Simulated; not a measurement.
The cell is COD entry 1523017, as deposited and not checked against the literature; nothing was relaxed. The listed cell was then made from it by scaling, straining or moving an atom.

An input for TaRu: DFT, PBE, all-electron LAPW, scalar-relativistic.

```yaml
crystal:
  lattice:
    - [3.053, 0.0, 0.0]
    - [0.0, 3.053, 0.0]
    - [0.0, 0.0, 3.389]
  atoms:
    - { symbol: Ta, position: [0.5, 0.5, 0.5] }
    - { symbol: Ru, position: [0.0115804127, 0.0115804127, 0.0] }
kpoints:
  mp_grid: { grid: [13, 13, 12] }
scf:
  occupations: { method: fermi_dirac, width: 0.08 }
hamiltonian:
  xc: pbe
  pseudopotentials: { kind: all_electron, lapw: { basis_error: 0.00025 } }
output:
  forces: true
  stress: true
  eigenvalues: true
```

The results part of the log:

```
SCF 1 converged in 12 iterations: F = -547864.909379 eV  dr2 = 4.95e-8
SCF converged after 12 iterations
Free energy (F): -547864.909379 eV
Harris-Foulkes:  -547864.909379 eV  (|F-HF|=4.97e-8)
Internal energy: -547864.866498 eV  (E = F + TS)
E sigma→0 (E₀):  -547864.887939 eV
Entropy (-TS):   -0.042881 eV (-21.440 meV/atom)
Fermi energy:    25.931970 eV
--- Per-component energies (eV) ---
  E_band       = -9037.946450
  E_kinetic    = 602149.731337
  E_xc         = -12265.422470
  E_electrostatic = -1137749.175366  (all electrons and nuclei)
  E_smearing   = -0.042881  (= −TS)
  E_closure    = 0.000000  (closes the sum)
  E_atoms      = -547845.313447  (free atoms, spherical and without spin; not in F)
  Σ components = -547864.909379   (vs F -547864.909379, Δ=0.00e0)
  Basis errors (estimates in eV, not in F): energy 6.4e-5 per atom: plane waves 5.4e-5 (2.8e-5 summed), levels above the bands 4.9e-57, relativity 1.4e-8, radial functions 1.1e-5, core shells 6.1e-8; eigenvalues (radial functions only) 1.0e-6; not estimated: angular momenta, meshes, grids; target (lapw.basis_error) 2.5e-4; muffin-tin radii Ru 1.315 Å, Ta 1.391 Å
--- Forces (eV/Å), atoms counted from 1 ---
  atom   1  Ta     0.19532442     0.19532442     0.00000000
  atom   2  Ru    -0.19532747    -0.19532747     0.00000000
  max |Σ_I F_I| component: 3.05e-6 eV/Å
--- Stress (GPa, compression-positive) ---
        3.157173       0.043657       0.000000
        0.043657       3.157173       0.000000
        0.000000       0.000000       4.284857
  P = ⅓ Tr σ = 3.5331 GPa (35.331 kbar)
--- Band table (eV; the first three rows and the last of 343) ---
  k-point 0: bands = ["-417.7438", "-417.7290", "-417.7283", "-369.8305", "-369.8303", "-369.8300", "-243.8116", "-243.8103", "-243.7843", "-243.7840", "-243.7631", "-191.3964", "-191.3879", "-191.3864", "-191.3779", "-191.3776", "-47.0045", "-42.4570", "-17.0049", "-16.9646", "-16.9629", "-8.8879", "-8.7521", "-8.7517", "5.7249", "5.7259", "5.7260", "5.7333", "5.7412", "5.7414", "5.7434", "17.2727", "20.0819", "20.3059", "23.5618", "23.5753", "24.4215", "26.3696", "27.7242", "30.2565", "30.3524", "30.3808", "32.4240", "35.2516", "35.2530"]
  k-point 1: bands = ["-417.7438", "-417.7290", "-417.7283", "-369.8305", "-369.8303", "-369.8300", "-243.8116", "-243.8103", "-243.7843", "-243.7840", "-243.7631", "-191.3964", "-191.3879", "-191.3864", "-191.3779", "-191.3776", "-47.0042", "-42.4570", "-17.0071", "-16.9638", "-16.9621", "-8.9014", "-8.7529", "-8.7525", "5.7241", "5.7261", "5.7261", "5.7330", "5.7414", "5.7416", "5.7432", "17.4076", "20.1745", "20.3722", "23.5820", "23.5957", "24.4578", "26.2068", "27.7048", "29.9775", "29.9969", "30.1786", "32.0309", "35.7743", "35.7843"]
  k-point 2: bands = ["-417.7438", "-417.7290", "-417.7283", "-369.8305", "-369.8303", "-369.8300", "-243.8116", "-243.8103", "-243.7843", "-243.7840", "-243.7631", "-191.3964", "-191.3879", "-191.3864", "-191.3779", "-191.3776", "-47.0032", "-42.4568", "-17.0132", "-16.9617", "-16.9600", "-8.9380", "-8.7549", "-8.7546", "5.7218", "5.7264", "5.7264", "5.7321", "5.7418", "5.7420", "5.7427", "17.8003", "20.4316", "20.5685", "23.6447", "23.6582", "24.5612", "25.7601", "27.6129", "29.1623", "29.1687", "29.9634", "31.1064", "37.0224", "37.0527"]
  k-point 342: bands = ["-417.7438", "-417.7290", "-417.7283", "-369.8305", "-369.8303", "-369.8300", "-243.8116", "-243.8103", "-243.7843", "-243.7840", "-243.7631", "-191.3964", "-191.3879", "-191.3864", "-191.3779", "-191.3776", "-46.9764", "-42.4124", "-17.0953", "-17.0938", "-17.0121", "-9.1536", "-9.1514", "-8.9935", "5.7209", "5.7210", "5.7274", "5.7323", "5.7375", "5.7377", "5.7546", "22.0684", "22.3451", "22.5059", "22.8987", "23.3247", "23.3645", "25.5768", "26.2783", "29.6732", "30.8938", "33.6463", "34.1020", "35.5892", "35.8636"]
```

Run time: the run behind this (2 atoms in its input) took 4.9 min (wall time) on one thread (processor not recorded). The program was a development build.
